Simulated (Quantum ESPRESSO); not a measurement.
LaSe, 2 atoms in the cell. It takes space group Fm-3m (No. 225, cubic). Conventional cell: a = 6.060 Å, b = 6.060 Å, c = 6.060 Å, α = 90.00°, β = 90.00°, γ = 90.00°. La (site symmetry m-3m) has 6 Se at 3.03 Å as nearest neighbours. Around Se (site symmetry m-3m) lie 6 La at 3.03 Å. 

```yaml
Program: Quantum ESPRESSO 7.5
Task: single point
Functional: PBE
Potentials_or_basis: SG15 PBE 1.2
Cutoff: 952 eV
Density_cutoff: 3810 eV
k_mesh: 4 × 4 × 4
Occupations: fermi-dirac, width 0.05 eV
Spin: collinear spin, ferromagnetic start
Starting_moments: "[0.5, 0.0] μB"
Mixing_beta: 0.3
Most_SCF_iterations: 120
SCF_threshold: 4e-10 Ry
```

Potentials or basis: SG15 PBE 1.2.

Launch:

```bash
$ OMP_NUM_THREADS=2 pw.x -in pw.in > pw.out
```

Hardware: 2 threads of Intel(R) Xeon(R) Platinum 8488C (Sapphire Rapids) (shared host).

**Question.** How long does it take, and how much memory?

**Answer.** Wall time 33 s on 2 threads of Intel(R) Xeon(R) Platinum 8488C (Sapphire Rapids), with other jobs on the host, peak memory 0.1 GiB. Counts: scf iterations 12, bands 18, k points 8, g dense 29627.
